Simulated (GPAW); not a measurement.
Runs of GPAW 26.7.0 on CdO. It takes space group P6_3mc (No. 186, hexagonal). Conventional cell: a = 3.644 Å, b = 3.644 Å, c = 5.728 Å, α = 90.00°, β = 90.00°, γ = 120.00°. Around Cd (site symmetry 3m) lie 4 O at 2.20 to 2.22 Å. O (site symmetry 3m) has 4 Cd at 2.20 to 2.22 Å as nearest neighbours. Measurements of this composition are mostly on another form, of space group No. 225.

```csv
level,potentials or basis,eigensolver,older calculator (legacy_gpaw),gap on the mesh (eV),pressure (GPa),largest force (eV/Å)
TPSS,"GPAW PAW data sets (gpaw-data 1.2.1), pw",davidson,-,-,0.2,0.01
GLLB-SC,"the program's PAW data sets (release 1.2.1) made for this functional, pw",-,-,0.93,-,-
SCAN,"GPAW PAW data sets (gpaw-data 1.2.1), pw",-,-,-,(a),0.03
optB88-vdW,"GPAW PAW data sets (gpaw-data 1.2.1), pw",-,yes,-,-,0.01
LDA,"the program's PAW data sets (release 1.2.1) made for this functional, pw",-,-,-,(b),0.01
vdW-DF2,"GPAW PAW data sets (gpaw-data 1.2.1), pw",-,-,-,-,0.03
BLYP,"PAW data sets generated in the run's folder for this functional, pw",davidson,-,-,5.7,0.01
r2SCAN,"GPAW PAW data sets (gpaw-data 1.2.1), pw",-,-,0.13,-1.2,0.01
```

Alike in all rows: task band structure; no spin polarisation; cell as given; k mesh 5 × 5 × 3; cutoff (eV) 800; smearing fermi-dirac 0.05 eV; the mesh is coarse, so values aren't converged.

Q: Estimate the missing entries.

A: (a) -2.0; (b) -6.7.

Caveats: some runs use coarse meshes; the PAW data sets were made with another functional, which shifts forces and pressure a little (some runs); the GLLB-SC gap is the Kohn-Sham gap of the path plus the derivative discontinuity (some runs); a model potential gives levels but no total energy (some runs).

A k mesh can miss the band edges, and the runs leave out spin-orbit coupling on Cd.

Runs at the PBE level aren't shown here.

Time and hardware: 8 timed runs behind this (inputs of 4 atoms) took 2.1 to 6.9 min of wall time each (median 2.4 min), on one thread of Arm Neoverse V1. Among them: optB88-vdW band structure, 2.1 min; BLYP band structure, 2.2 min; vdW-DF2 band structure, 2.4 min; GLLB-SC band structure, 2.4 min; r2SCAN band structure, 6.5 min; TPSS band structure, 6.9 min. The times give a sense of scale, and aren't a controlled comparison. The hosts were shared with other jobs, which can slow a run.
